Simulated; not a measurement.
## La₃AgSnS₇: Field gradients at the nuclei

The cell is a computed structure from the Materials Project (it need not be an observed phase).

```yaml
crystal:
  lattice:
    - [10.47676, 0.00000, 0.00000]
    - [-5.23838, 9.07314, 0.00000]
    - [0.00000, 0.00000, 6.07143]
  atoms:
    - { symbol: La, position: [0.35876, 0.22691, 0.58189] }
    - { symbol: La, position: [0.13185, 0.35876, 0.08189] }
    - { symbol: La, position: [0.22691, 0.86815, 0.08189] }
    - { symbol: La, position: [0.77309, 0.13185, 0.58189] }
    - { symbol: La, position: [0.86815, 0.64124, 0.58189] }
    - { symbol: La, position: [0.64124, 0.77309, 0.08189] }
    - { symbol: Ag, position: [0.00000, 0.00000, 0.50254] }
    - { symbol: Ag, position: [0.00000, 0.00000, 0.00254] }
    - { symbol: Sn, position: [0.66667, 0.33333, 0.15749] }
    - { symbol: Sn, position: [0.33333, 0.66667, 0.65749] }
    - { symbol: S, position: [0.16638, 0.89872, 0.55516] }
    - { symbol: S, position: [0.26766, 0.16638, 0.05516] }
    - { symbol: S, position: [0.89872, 0.73234, 0.05516] }
    - { symbol: S, position: [0.10129, 0.26766, 0.55516] }
    - { symbol: S, position: [0.73234, 0.83362, 0.55516] }
    - { symbol: S, position: [0.83362, 0.10129, 0.05516] }
    - { symbol: S, position: [0.09367, 0.57781, 0.82782] }
    - { symbol: S, position: [0.51586, 0.09367, 0.32782] }
    - { symbol: S, position: [0.57781, 0.48414, 0.32782] }
    - { symbol: S, position: [0.42219, 0.51586, 0.82782] }
    - { symbol: S, position: [0.48414, 0.90633, 0.82782] }
    - { symbol: S, position: [0.90633, 0.42219, 0.32782] }
    - { symbol: S, position: [0.66667, 0.33333, 0.76568] }
    - { symbol: S, position: [0.33333, 0.66667, 0.26568] }
```

Sites (sets of like atoms) are named by element and the number of their first atom in this list.

All values are calculated (DFT, r2SCAN, plane waves and PAW, scalar-relativistic, 500 eV cutoff, Γ-centred 3×3×5 k-points, Fermi–Dirac smearing 0.02 eV), not measured.

V_zz is the principal component of the electric field gradient with the largest magnitude, η = (V_xx − V_yy)/V_zz and C_Q = eQV_zz/h. Directions are in the Cartesian axes of the cell vectors above, for the atom listed; none is given where the gradient is under 0.02 or η is above 0.95.

Question: Give the quadrupolar parameters of the distinct sites.

Answer: 

| site | first atom | first shell | V_zz (10²¹ V/m²) | η | direction of V_zz (x, y, z) |
| --- | --- | --- | --- | --- | --- |
| La | 1 | 8 S at 2.94–3.31 Å | 6.57 | 0.95 | 0.49 -0.18 0.85 |
| Ag | 7 | 3 S at 2.47 Å | 15.54 | 0.00 | 0.00 0.00 1.00 |
| Sn | 9 | 4 S at 2.38–2.43 Å | -3.92 | 0.00 | 0.00 0.00 1.00 |
| S11 | 11 | 1 Ag at 2.47 Å; also 4 La at 2.94–3.31 Å | 4.41 | 0.60 | 0.90 -0.42 0.16 |
| S17 | 17 | 1 Sn at 2.43 Å; also 3 La at 2.95–3.13 Å | 13.05 | 0.08 | 0.84 0.32 -0.45 |
| S23 | 23 | 1 Sn at 2.38 Å; also 3 La at 3.05 Å | 13.53 | 0.00 | 0.00 0.00 1.00 |

An axis of threefold or higher order runs through Ag, Sn and S23, so V_zz lies along it and η is zero. At S11 V_zz points along its bond to Ag (within 4°). At S17 V_zz points along its bond to Sn (within 2°).

The largest force is 0.3 eV/Å, so the atoms aren't at the calculated equilibrium and relaxing them would move these values. Without spin–orbit coupling (the program notes it for Ag, La and Sn) the gradients can shift by some per cent, and by up to a factor of two, as the program warns. With these PAW files V_zz is typically within 2 to 3 % of all-electron values, but misses above 10 % occur on Sn. Where η is near 1 the sign of V_zz means little.

Run time: the run behind this (24 atoms in its input) took 4.9 min on one thread of Arm Neoverse V1. The command was `dft run input.yaml --threads 1 --pin off --max-ram 2560MiB --backend cpu --events-out ev --progress --plain --runs-dir out`. The host was shared, so the time is rough. The program was a development build.
